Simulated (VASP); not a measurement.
## LuTe: equation of state with PBE

LuTe:

```
Lu Te
1.0
     0.00000    2.98050    2.98050
     2.98050    0.00000    2.98050
     2.98050    2.98050    0.00000
Lu Te
1 1
Direct
  0.00000 0.00000 0.00000
  0.50000 0.50000 0.50000
```

```yaml
Program: VASP 6.6.1
Task: equation of state
Functional: PBE
Potentials_or_basis: VASP PAW PBE potentials, release 64 (Lu, Te)
Cutoff: 520 eV
k_mesh: 8 × 8 × 8
Occupations: fermi-dirac, width 0.05 eV
Spin: no spin polarisation
Further_INCAR_settings: ALGO = Normal; EDIFF = 1e-07; NBANDS = 22
```

The equilibrium volume is 27.76 Å³/atom and the bulk modulus is 64 GPa. The pressure derivative of the bulk modulus is 4.5.

Energy against volume, from the lowest point:
```
volume (Å³/atom)  energy (meV/atom)
          24.888              72.38
          25.418              46.21
          25.947              26.47
          26.477              12.57
          27.006               3.93
          27.536               0.00
          28.066               0.24
```

All runs of the series together: 2.5 min on 1 thread of AMD EPYC 9R45 (Zen 5) (shared host).

Spin-orbit coupling is left out, which matters for the levels of Lu, Te. Zero-point motion and thermal expansion aren't in these numbers.
